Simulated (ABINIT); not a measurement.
# EuZn2P2 (P-3m1) in ABINIT: reference runs

Aim: a first look at EuZn2P2 with PBEsol, on the cell as given.

Everything below comes from runs of ABINIT 10.8.3 (patched build). Logs are shortened: lines on timing, memory, paths and dates and some standing lists are left out, and cuts for length are marked. The log counts tension as positive stress, the text compression.

### Step 1. Starting point

The structure is trigonal, space group P-3m1 (No. 164). The conventional cell has a = 4.064 Å, b = 4.064 Å, c = 6.911 Å, α = 90.00°, β = 90.00°, γ = 120.00°. Eu (site symmetry -3m) is surrounded by 6 P at 3.00 Å. Zn (site symmetry 3m) has 4 P at 2.44 to 2.51 Å as nearest neighbours. Around P (site symmetry 3m) lie 4 Zn at 2.44 to 2.51 Å.

The cell is a database's computed one.

### Step 2. Single point, PBEsol, collinear spin, ferromagnetic start

run.abi

```
# Pseudopotentials
pp_dirpath "./"
pseudos "Eu.GGA_PBE-JTH.xml, Zn.GGA_PBE-JTH.xml, P.GGA_PBE-JTH.xml"

# Structure
acell 4.0641881185 4.0641881185 6.91072704 Angstrom
rprim
     1.0000000000     0.0000000000     0.0000000000
    -0.5000000000     0.8660254038     0.0000000000
     0.0000000000     0.0000000000     1.0000000000
ntypat 3
znucl 63 30 15
natom 5
typat 1 2 2 3 3
xred
     0.0000000000     0.0000000000     0.0000000000
     0.3333333333     0.6666666667     0.6340585700
     0.6666666667     0.3333333333     0.3659414300
     0.3333333333     0.6666666667     0.2702338200
     0.6666666667     0.3333333333     0.7297661800

# Plane-wave basis
ecut 22.0
pawecutdg 44.0
pawxcdev 0

# k points
kptopt 1
ngkpt 8 8 4
nshiftk 1
shiftk 0.0 0.0 0.0

# Exchange and correlation
ixc -116133

# Bands and occupations
nband 36
occopt 3
tsmear 0.05 eV

# Spin
nsppol 2
spinat
     0.0000000000     0.0000000000     7.0000000000
     0.0000000000     0.0000000000     0.0000000000
     0.0000000000     0.0000000000     0.0000000000
     0.0000000000     0.0000000000     0.0000000000
     0.0000000000     0.0000000000     0.0000000000

# SCF cycle
nstep 100
tolvrs 1.0e-9

# Output
iomode 3
prtwf 0
prtden 0
prteig 0
prtebands 0
enunit 2
```

Potentials or basis: JTH PAW PBE v2.0.

Launch:

```
$ mpirun --bind-to none -np 4 abinit run.abi > log 2>&1
```

run.abo:

```text
.Version 10.8.3 of ABINIT
 Symmetries : space group P-3 m 1 (#164); Bravais hP (primitive hexag.)
================================================================================
 Values of the parameters that define the memory need of the present run
     intxc =       0    ionmov =       0      iscf =      17    lmnmax =      32
     lnmax =       8     mgfft =      60  mpssoang =       4    mqgrid =    3900
     natom =       5  nloc_mem =       2    nspden =       2   nspinor =       1
    nsppol =       2      nsym =      12    n1xccc =       1    ntypat =       3
    occopt =       3   xclevel =       2
       mpw =        3308          nfft =       77760          nkpt =          35
Pmy_natom=         2
 PAW method is used; the additional fine FFT grid is defined by:
   mgfftf=        80    nfftf =    184320
================================================================================
================================================================================

--------------------------------------------------------------------------------
------------- Echo of variables that govern the present computation ------------
--------------------------------------------------------------------------------
 -outvars: echo values of preprocessed input variables --------
            acell      7.6802024681E+00  7.6802024681E+00  1.3059381437E+01 Bohr
              amu      1.51965000E+02  6.53900000E+01  3.09737620E+01
             ecut      2.20000000E+01 Hartree
           enunit           2
              ixc     -116133
         kptrlatt        8    0    0      0    8    0      0    0    4
          kptrlen      5.22375257E+01
            natom           5
            nband          36
            ngfft          36      36      60
          ngfftdg          48      48      80
             nkpt          35
           nspden           2
           nsppol           2
            nstep         100
             nsym          12
           ntypat           3
           occopt           3
        pawecutdg      4.40000000E+01 Hartree
         pawxcdev           0
           prtden           0
        prtebands           0
           prteig           0
            prtwf           0
            rprim      1.0000000000E+00  0.0000000000E+00  0.0000000000E+00
                      -5.0000000000E-01  8.6602540380E-01  0.0000000000E+00
                       0.0000000000E+00  0.0000000000E+00  1.0000000000E+00
          spgroup         164
           spinat      0.0000000000E+00  0.0000000000E+00  7.0000000000E+00
                       0.0000000000E+00  0.0000000000E+00  0.0000000000E+00
                       0.0000000000E+00  0.0000000000E+00  0.0000000000E+00
                       0.0000000000E+00  0.0000000000E+00  0.0000000000E+00
                       0.0000000000E+00  0.0000000000E+00  0.0000000000E+00
           tolvrs      1.00000000E-09
           tsmear      1.83746611E-03 Hartree
            typat      1  2  2  3  3
           useylm           1
[... 259 lines left out ...]
   1.04698    4.83609    4.83609    5.83679    5.92495    5.92495    6.57299    6.73869
   6.73869    6.84251    6.98068    7.28914    7.28914    7.48764    7.74752    8.17943
   8.62139    8.62139    9.40633    9.40633
 prteigrs : prtvol=0 or 1, do not print more k-points.

 Eigenvalues (   eV  ) for nkpt=  35  k points, SPIN DOWN:
 kpt#   1, nband= 36, wtk=  0.00391, kpt=  0.0000  0.0000  0.0000 (reduced coord)
 -31.53262  -11.25301  -10.94012  -10.94012   -5.33128   -3.82042   -0.95903   -0.95903
  -0.89804   -0.89804   -0.64658   -0.64658   -0.53654   -0.51831   -0.40496   -0.40496
   1.22045    4.95249    4.95249    6.30132    6.30813    6.30813    7.21514    7.98264
   8.49925    9.14687    9.14687   10.11090   10.11090   10.47806   10.47806   11.01785
  11.45017   11.45017   11.52048   11.63494
 prteigrs : prtvol=0 or 1, do not print more k-points.

--- !EnergyTerms
iteration_state     : {dtset: 1, }
comment             : Components of total free energy in Hartree
kinetic             :  2.94714979072895E+01
hartree             :  6.08068881923213E+01
xc                  : -1.36781393637426E+01
Ewald energy        : -1.61398736794157E+02
psp_core            :  7.50621796777340E+00
local_psp           : -1.86511476911712E+02
PAW spherical_terms :  2.52961840425571E+01
internal            : -2.38507564959670E+02
'-kT*entropy'       : -7.31961590303772E-04
total_energy        : -2.38508296921260E+02
total_energy_eV     : -6.49014139039553E+03
...

--- !EnergyTermsDC
iteration_state     : {dtset: 1, }
comment             : '"Double-counting" decomposition of free energy'
band_energy         : -2.91612203104256E+00
Ewald energy        : -1.61398736794157E+02
psp_core            :  7.50621796777340E+00
xc_dc               : -5.79444617283420E+01
PAW spherical_terms : -2.37544645863037E+01
internal            : -2.38507567172072E+02
'-kT*entropy'       : -7.31961590303772E-04
total_energy_dc     : -2.38508299133662E+02
total_energy_dc_eV  : -6.49014145059806E+03
...

--- !EnergyTermsWithPAWCore
iteration_state     : {dtset: 1, }
comment             : 'Components of total free energy, including PAW core contributions'
Total energy        : -1.51132112224463E+04
Total energy DC     : -1.51132112246587E+04
Total energy (eV)   : -4.11251427991082E+05
Total energy DC (eV): -4.11251428051284E+05
...

 Cartesian components of stress tensor (hartree/bohr^3)
  sigma(1 1)=  1.10025219E-04  sigma(3 2)=  0.00000000E+00
  sigma(2 2)=  1.10025218E-04  sigma(3 1)=  0.00000000E+00
  sigma(3 3)=  1.47310849E-04  sigma(2 1)=  0.00000000E+00

-Cartesian components of stress tensor (GPa)         [Pressure= -3.6027E+00 GPa]
- sigma(1 1)=  3.23705370E+00  sigma(3 2)=  0.00000000E+00
- sigma(2 2)=  3.23705369E+00  sigma(3 1)=  0.00000000E+00
- sigma(3 3)=  4.33403481E+00  sigma(2 1)=  0.00000000E+00

== END DATASET(S) ==============================================================
================================================================================

 -outvars: echo values of variables after computation  --------
            acell      7.6802024681E+00  7.6802024681E+00  1.3059381437E+01 Bohr
           etotal     -2.3850829913E+02
            fcart     -2.3840501072E-28  3.8054295672E-28 -0.0000000000E+00
                       3.2254795568E-28  7.0440930287E-28  8.6468832861E-04
                       3.2254795568E-28 -1.8865214663E-27 -8.6468832861E-04
                      -3.7864325232E-28  2.1860978365E-28 -2.7720722410E-03
                      -2.8047648320E-29  5.8295942307E-28  2.7720722410E-03
            rprim      1.0000000000E+00  0.0000000000E+00  0.0000000000E+00
                      -5.0000000000E-01  8.6602540380E-01  0.0000000000E+00
                       0.0000000000E+00  0.0000000000E+00  1.0000000000E+00
           strten      1.1002521890E-04  1.1002521849E-04  1.4731084914E-04
                       0.0000000000E+00  0.0000000000E+00  0.0000000000E+00
           xangst      0.0000000000E+00  0.0000000000E+00  0.0000000000E+00
                      -3.8853843949E-16  2.3464601043E+00  4.3818057046E+00
                       2.0320940593E+00  1.1732300521E+00  2.5289213354E+00
                      -3.8853843949E-16  2.3464601043E+00  1.8675121670E+00
                       2.0320940593E+00  1.1732300521E+00  5.0432148730E+00
             xred      0.0000000000E+00  0.0000000000E+00  0.0000000000E+00
                       3.3333333333E-01  6.6666666667E-01  6.3405857000E-01
                       6.6666666667E-01  3.3333333333E-01  3.6594143000E-01
                       3.3333333333E-01  6.6666666667E-01  2.7023382000E-01
                       6.6666666667E-01  3.3333333333E-01  7.2976618000E-01
 Calculation completed.
```

Wall time 4.4 min (4 MPI ranks of Arm Neoverse V2, shared host); peak memory 1 GiB.

What came out:

```yaml
Free_energy: -6490.1415 eV
Pressure: -3.6 GPa
Largest_force: 0.143 eV/Å
Band_gap_on_the_k_mesh: none (metal or under the smearing width)
Net_moment: 6.98 μB per cell
Site_moments: Eu +6.66; Zn +0.01; P -0.01 μB
Valence_electrons_inside_the_program's_atomic_spheres: Eu 14.59; Zn 10.78; P 1.57
```

Forces in eV/Å, atoms in the order of the input:
```
Eu   0.000  0.000  0.000
Zn   0.000  0.000  0.044
Zn   0.000  0.000 -0.044
P    0.000  0.000 -0.143
P    0.000  0.000  0.143
```

Caveat: the PAW data sets were made with another functional, which shifts forces and pressure a little; spin-orbit coupling is left out, which moves the levels of the heavy elements; a cell with one magnetic atom can't hold antiferromagnetic order, which such compounds often take; without U or exact exchange the f levels are misplaced, which can close gaps and shift moments and volumes.
